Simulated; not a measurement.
**GdTiSi (P4/nmm): equation of state**

The task here is to estimate one member of a computed series from the others.

Program: an electronic-structure code. Level of theory: DFT r²SCAN, scalar-relativistic, plane waves, PAW. These are calculated values, not measurements.

### The structure to begin with

Symmetry: P4/nmm, No. 129, tetragonal system. Conventional cell: a = 4.023 Å, b = 4.023 Å, c = 7.783 Å, α = 90.00°, β = 90.00°, γ = 90.00°. Gd (site symmetry 4mm) has 5 Si at 3.00 to 3.25 Å and 4 Ti at 3.40 Å as nearest neighbours. Ti (site symmetry -4m2) has 4 Si at 2.69 Å and 4 Ti at 2.84 Å as nearest neighbours. Around Si (site symmetry 4mm) lie 4 Ti at 2.69 Å and 5 Gd at 3.00 to 3.25 Å.

Structure file:

```
Gd Ti Si
1.0
     4.02332    0.00000    0.00000
     0.00000    4.02332    0.00000
     0.00000    0.00000    7.78348
Gd Ti Si
2 2 2
Direct
  0.50000 0.00000 0.64745
  0.00000 0.50000 0.35255
  0.00000 0.00000 0.00000
  0.50000 0.50000 0.00000
  0.50000 0.00000 0.23040
  0.00000 0.50000 0.76960
```

This cell comes from an earlier session at r²SCAN: 20.999 Å³/atom at 0.05 GPa, on a 8×8×4 mesh.

Volume factors to run: 0.980, 1.020, 0.960, 1.040, 1.070.

The first run:

The input, input.yaml:

```yaml
crystal:
  lattice:
    - [3.9963193914, 0.0, 0.0]
    - [0.0, 3.9963193914, 0.0]
    - [0.0, 0.0, 7.7312452292]
  atoms:
    - { symbol: Gd, position: [0.5, 0.0, 0.6474497755], spin: 7.97 }
    - { symbol: Gd, position: [0.0, 0.5, 0.3525502245], spin: 7.97 }
    - { symbol: Ti, position: [0.0, 0.0, 0.0] }
    - { symbol: Ti, position: [0.5, 0.5, 0.0] }
    - { symbol: Si, position: [0.5, 0.0, 0.2303979463] }
    - { symbol: Si, position: [0.0, 0.5, 0.7696020537] }
basis:
  ecutwfc: 500
  ecutrho_ratio: 4
kpoints:
  mp_grid: { grid: [8, 8, 4] }
hamiltonian:
  xc: r2scan
scf:
  occupations: { method: gaussian, width: 0.05 }
output:
  forces: true
  stress: true
  eigenvalues: true
  populations: true
magnetization:
  spin_polarized: true
relax:
  f_tol: 0.01
  max_steps: 40
  cell: { stress_tol: 0.1, fix: [volume] }
```

Launch:

```console
$ dft run input.yaml --threads 4 --pin off --max-ram 8192MiB --backend cpu --events-out ev --progress --plain --runs-dir out
```

Among the steps run: Scaling the volume by 0.980; Scaling the volume by 1.020; At 0.960 of the relaxed volume; Volume × 1.040; Volume × 1.070.

One table of the session follows, with a row left open; its other results are not shown here.

It belongs to the step «Energy and pressure against volume». 

```
volume (Å³/atom)  energy (meV/atom)  pressure (GPa)
          20.159              10.28            3.97
          20.579               2.58            1.92
          20.999               0.00            0.05
          21.419                  ?               ?
          21.839               8.37           -3.13
          22.469              24.59           -5.09
```

Q: Estimate the row for volume (Å³/atom) = 21.419 from the others.

Worked estimate for «energy (meV/atom)». A straight line through the neighbours (20.999, 0.00) and (21.839, 8.37) gives 0.00 + (8.37 − 0.00) × (21.419 − 20.999) / (21.839 − 20.999) = 4.19; a parabola fitted to 4 rows on both sides gives 2.19.

The run gave: energy (meV/atom): 2.11; pressure (GPa): -1.63. In «energy (meV/atom)» the line misses by +2.08 and the parabola by +0.08.

Limits of these values: Warnings in the runs' records: given moment on shells, stability check not made.

Time and hardware: 6 of the runs behind this (inputs of 6 atoms) took 83 s to 2.5 min of wall time each (median 2.4 min), on 4 threads of Arm Neoverse V2. The hosts were shared with other jobs. The program was a development build.
